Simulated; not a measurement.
The system is HgSe.

```
Hg Se
1.0
     0.00000    2.90461    2.90461
     2.90461    0.00000    2.90461
     2.90461    2.90461    0.00000
Hg Se
1 1
Direct
  0.00000 0.00000 0.00000
  0.50000 0.50000 0.50000
```

Measurements of this composition are mostly on another form, of space group No. 216.

| Property | Result |
| --- | --- |
| Program | unnamed code |
| Task | relaxation of cell and atoms |
| Functional | PBEsol |
| Potentials or basis | built-in PAW |
| Cutoff | 420 eV (not typed: the program's choice for these potentials) |
| k mesh | 8 × 8 × 8 |
| Occupations | fermi-dirac, width 0.05 eV |
| Spin | no spin polarisation |

At the start: volume 24.51 Å³/atom.

Question: Where does the relaxation end?

Answer: It ends after 5 steps and the volume is 22.80 Å³/atom (-6.9 %); space group Fm-3m (No. 225, to 0.05 Å).

Step by step:
```tsv
step	energy change (eV)	largest force (eV/Å)	volume (Å³)
1	0.0000	0.0000	49.01
2	-0.0284	0.0000	43.58
3	-0.0494	0.0000	45.92
4	-0.0499	0.0000	45.61
5	-0.0493	0.0000	45.61
```

Final structure:
```
CELL_PARAMETERS angstrom
0.00000 2.83574 2.83574
2.83574 0.00000 2.83574
2.83574 2.83574 0.00000
ATOMIC_POSITIONS crystal
Hg 0.00000 0.00000 0.00000
Se 0.50000 0.50000 0.50000
```

Caveat: the plane-wave basis is chosen anew once the cell has moved, so the energies of steps on either side of that aren't comparable; the PAW data sets come from PBE, with cores solved anew for the run's functional, which leaves a small shift of forces and pressure.

Cost: the PBEsol cell relaxation behind this (2 atoms in its input) took 5.7 s (wall time) on 2 threads of Arm Neoverse V1, with a peak memory of 0.34 GiB. The command was `dft run input.yaml --threads 2 --pin off --max-ram 5632MiB --backend cpu --events-out ev --progress --plain --runs-dir out`. The host was shared, and the program was a development build.
